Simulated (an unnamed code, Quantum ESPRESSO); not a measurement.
# NbRh and the pressure, program beside program

The cell as given:

Symmetry: P4/mmm, No. 123, tetragonal system. The conventional cell has a = 2.842 Å, b = 2.842 Å, c = 3.809 Å, α = 90.00°, β = 90.00°, γ = 90.00°. Around Rh (site symmetry 4/mmm) lie 8 Nb at 2.77 Å and 4 Rh at 2.84 Å. Nb (site symmetry 4/mmm) is surrounded by 8 Rh at 2.77 Å and 4 Nb at 2.84 Å.

Kept alike: task relaxation of cell and atoms; functional PBEsol; k mesh 9 × 9 × 7; occupations fermi-dirac, width 0.05 eV; no spin polarisation. The mesh is that of the run's cell of 2 atoms. No spin-orbit coupling.

- A: unnamed code, all-electron LAPW, scalar-relativistic
- B: Quantum ESPRESSO, GBRV 1.5 PBEsol, cutoff 707 eV

```csv
pressure (GPa),A: volume (Å³/atom),B: volume (Å³/atom)
0,15.302,15.291
5,15.003,14.994
10,14.732,?
20,14.258,14.254
30,13.852,13.850
```

Values hold for each row's relaxed cell, which stops near the pressure aimed at. The runs follow the start's structure, whether or not it is the stable one at these pressures.

Estimate the value left open.

In the median of the other rows B lies -0.006 Å³/atom from the other column, which points to 14.726; the run gave 14.725 Å³/atom, -0.001 from it.

Wall time of the runs with 2 atoms in the input: PBEsol cell relaxation in the unnamed code (5 runs), 78 to 83 s each on one thread. They ran on Arm Neoverse V1. The hosts were shared, so the times are rough. The unnamed code was a development build. Quantum ESPRESSO was version 7.5.
